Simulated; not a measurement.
The system is Ta.

```
Ta
1.0
    -1.65128    1.65128    1.65128
     1.65128   -1.65128    1.65128
     1.65128    1.65128   -1.65128
Ta
1
Direct
  0.00000 0.00000 0.00000
```

Base run:

* Program: an electronic-structure code
* Functional: revPBE
* Potentials or basis: all-electron LAPW, scalar-relativistic
* Cutoff: 262 eV (chosen from the basis error)
* Basis error allowed: 0.001 eV/atom
* k mesh: 11 × 11 × 11
* Occupations: fermi-dirac, width 0.05 eV
* Spin: no spin polarisation

Its results: pressure 5.1 GPa.

Task: After a change of settings the same cell gave: pressure -0.1 GPa. Which change was it?
A. functional from revPBE to LDA
B. functional from revPBE to r2SCAN
C. functional from revPBE to PBE; occupations from fermi-dirac, width 0.05 eV to gaussian, width 0.026 eV

Result: B.

Timing: 11 timed runs behind this took 6.3 to 31 s of wall time each (median 15 s), on one thread of Arm Neoverse V2 or Intel Xeon at 2.5 GHz (Skylake/Cascade Lake). The hosts were shared, and the program was a development build.
